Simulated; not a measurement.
## LiB: stationary points along a deformation path

Computed with DFT PBEsol, scalar-relativistic, plane waves, PAW. The runs took a 420 eV cutoff, a Γ-centred 18×18×18 mesh and Gaussian smearing (0.15 eV). No spin polarisation. Energies are free energies at this smearing, counted from the undisturbed cell; pressure is positive in compression.

Reference structure (relaxed at this level; it needn't be the usual structure):

```
Li B
1.0
     3.98628    0.00000    0.00000
    -1.99314    3.45222    0.00000
     0.00000    0.00000    3.10697
Li B
2 2
Direct
  0.33333 0.66667 0.25000
  0.66667 0.33333 0.75000
  0.00000 0.00000 0.25000
  0.00000 0.00000 0.75000
```

At fixed volume and fractional coordinates, lengths along (0.000, 0.000, 1.000) are scaled against those across it; ρ is that ratio over its starting value. V = 10.689 Å³/atom. Δσ is the stress along the axis less the mean stress across it (compression positive).

```csv
ρ,ΔE (meV/atom),Δσ (GPa),space group
0.800,590.9,127.93,P6_3/mmc
0.850,300.8,87.92,P6_3/mmc
0.920,74.7,41.62,P6_3/mmc
0.960,17.2,19.42,P6_3/mmc
1.000,0.0,-0.15,P6_3/mmc
1.050,23.7,-21.32,P6_3/mmc
1.100,86.9,-39.44,P6_3/mmc
1.200,297.6,-68.35,P6_3/mmc
1.300,579.6,-89.18,P6_3/mmc
```

Q: How does the stress give the slope of the energy, and where is the energy stationary?

A: Along the path d ln(length) is 2/3 d ln ρ on the axis and −1/3 d ln ρ across it, so dE/d ln ρ = −(2/3) V Δσ: the energy falls with ρ where Δσ is positive. Δσ vanishes or changes sign between ρ = 0.960 and 1.000, a minimum (near 1.00 by linear interpolation). Pairs of stationary points between two samples would go unseen, and could change a minimum read from distant neighbours into a maximum.

Q: Integrate that slope from ρ = 1 to 0.850 by the trapezoid rule.

A: With V/N in Å³ and 1 eV/Å³ = 160.2 GPa the slopes at ρ = 1.000, 0.960, 0.920, 0.850 are 7, -864, -1851, -3910 meV/atom per unit of ln ρ. The steps add 17.5 + 57.8 + 228.0 = 303.3 meV/atom, against 300.8 from the energies; the trapezoid rule misses the curvature of the slope within each step.

In a metal these slopes depend on the k mesh and the smearing.

Cost: 9 runs of about 1.4 core-minutes in all, on Arm Neoverse V1 (shared hosts).